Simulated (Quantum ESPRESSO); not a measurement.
Crystal: CSO.

```
S O C
1.0
     2.60072   -3.62786    0.00000
     2.60072    3.62786    0.00000
    -0.93099    0.00000    4.14162
S O C
1 1 1
Direct
  0.31168 0.31168 0.99850
  0.78374 0.78374 0.43643
  0.58039 0.58039 0.24835
```

The cell comes from a database or a generator and needn't be the stable form of this composition.

Base run:

```yaml
Program: Quantum ESPRESSO 7.5
Functional: PBEsol
Potentials_or_basis: SG15 PBE 1.2
Cutoff: 1197 eV
Density_cutoff: 4789 eV
k_mesh: 4 × 4 × 4
Occupations: fermi-dirac, width 0.05 eV
Spin: no spin polarisation
```

Its results: band gap on the k mesh 4.93 eV, indirect (least direct gap 5.02 eV); pressure -0.2 GPa; largest force 1.100 eV/Å.

Problem. The run is repeated on the same cell with these changes: functional from PBEsol to r2SCAN; k mesh from 4 × 4 × 4 to 6 × 6 × 6. What comes out?

Solution. Band gap on the k mesh 5.41 eV, indirect (least direct gap 5.50 eV); pressure -1.7 GPa; largest force 1.857 eV/Å.

Several settings changed at once, so the effect can't be laid on one alone.

Caveats: the potentials were made for another functional, which shifts forces and pressure.

Wall times with 3 atoms in the input: PBEsol single point, 15 s on 4 MPI ranks of Arm Neoverse V1; r2SCAN band structure, 2.1 min on 4 MPI ranks of Intel Xeon 6975P-C (Granite Rapids). This isn't a like-for-like benchmark. The hosts were shared, so the times are rough.
